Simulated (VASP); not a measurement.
A run of VASP 6.6.1:

INCAR

```
PREC = Accurate
ENCUT = 600
EDIFF = 1E-6
ISMEAR = -1
SIGMA = 0.05
LREAL = F
LASPH = T
NELM = 60
ALGO = Normal
ISIF = 3
LWAVE = F
LCHARG = F
GGA = CA
IBRION = 2
NSW = 60
EDIFFG = -0.005
```

File KPOINTS:

```
Automatic mesh
0
Gamma
  5 5 5
```

POSCAR

```
Cu3SbS4
1.0
   -2.6955500000      2.6955500000      5.3816500000
    2.6955500000     -2.6955500000      5.3816500000
    2.6955500000      2.6955500000     -5.3816500000
Sb Cu S
1 3 4
Direct
    0.0000000000      0.0000000000      0.0000000000
    0.5000000000      0.5000000000      0.0000000000
    0.7500000000      0.2500000000      0.5000000000
    0.2500000000      0.7500000000      0.5000000000
    0.8746900000      0.3831500000      0.0000000000
    0.1253100000      0.1253100000      0.5084600000
    0.3831500000      0.8746900000      0.0000000000
    0.6168500000      0.6168500000      0.4915400000
```

Potentials or basis: VASP PAW LDA potentials, release 64 (Sb, Cu, S).

Launch:

```sh
$ cat potpaw_LDA.64/Sb/POTCAR potpaw_LDA.64/Cu/POTCAR potpaw_LDA.64/S/POTCAR > POTCAR
$ mpirun -np 1 vasp_std > vasp.out
```

Hardware: 1 thread of AMD EPYC 9R45 96-Core Processor (Zen 5), with other jobs on the host.

Task: Estimate the wall time of this run.

Result: It took 43 min on 1 thread of AMD EPYC 9R45 96-Core Processor (Zen 5) (shared host), peak memory 0.36 GiB. Counts: scf iterations 273, k points 18, ion steps 47.
